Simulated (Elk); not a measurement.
Deep levels in Nd

```yaml
crystal:
  lattice:
    - [-2.07547, 2.07547, 2.07547]
    - [2.07547, -2.07547, 2.07547]
    - [2.07547, 2.07547, -2.07547]
  atoms:
    - { symbol: Nd, position: [0.00000, 0.00000, 0.00000] }
```

Structure from Materials Project entry mp-4 (possibly hypothetical), not relaxed further.

Spin polarisation is left out, and whether a magnetic state lies lower isn't shown here. Semilocal functionals without U also describe localised f shells poorly.

Theory: DFT, PBE, all-electron APW+lo, Dirac cores, scalar-relativistic bands in Elk 11.2.3 with local patches.

The runs use a Γ-centred 11×11×11 k mesh, Fermi–Dirac smearing of 0.0272 eV, R·Kmax = 8 on the mean sphere radius, lmax = 10, no spin polarisation; no run of a second program bears this one out, and levels, gaps and moments can depend on Elk's basis and start.

Levels are Kohn–Sham eigenvalues in eV below the Fermi level. Cores are solved by the Dirac equation on point nuclei, without Breit or QED terms; the bands are scalar-relativistic. These are initial-state values: measured binding energies are usually larger (except deep s levels of the heaviest atoms), while splittings and shifts carry over better.

Nd (sphere radius 2.80 bohr, 57.84 e inside): 1s 43362.5, 2s 7009.9, 2p1/2 6631.2, 2p3/2 6111.1, 3s 1520.90, 3p1/2 1359.30, 3p3/2 1255.50, 3d3/2 974.27, 3d5/2 951.84, 4s 301.96, 4p1/2 240.93, 4p3/2 218.32, 4d3/2 118.00, 4d5/2 113.99

What are the spin–orbit splittings of the core shells of Nd?

2p 520.1 eV, 3p 103.8 eV, 3d 22.4 eV, 4p 22.6 eV, 4d 4.0 eV.

Shifts from these values (positive: deeper below the Fermi level) under changes of the run:

```csv
change,Nd 1s (eV),Nd 4d5/2 (eV)
volume scaled by 0.97,+0.01,+0.01
volume scaled by 1.03,-0.01,-0.01
```

Timing: 3 timed runs behind this needed 31 to 33 s of wall time each, on one thread of Arm Neoverse N1 (where recorded). Launch command of the longest: `OMP_NUM_THREADS=1 elk`. Some hosts were shared, so the times are rough.
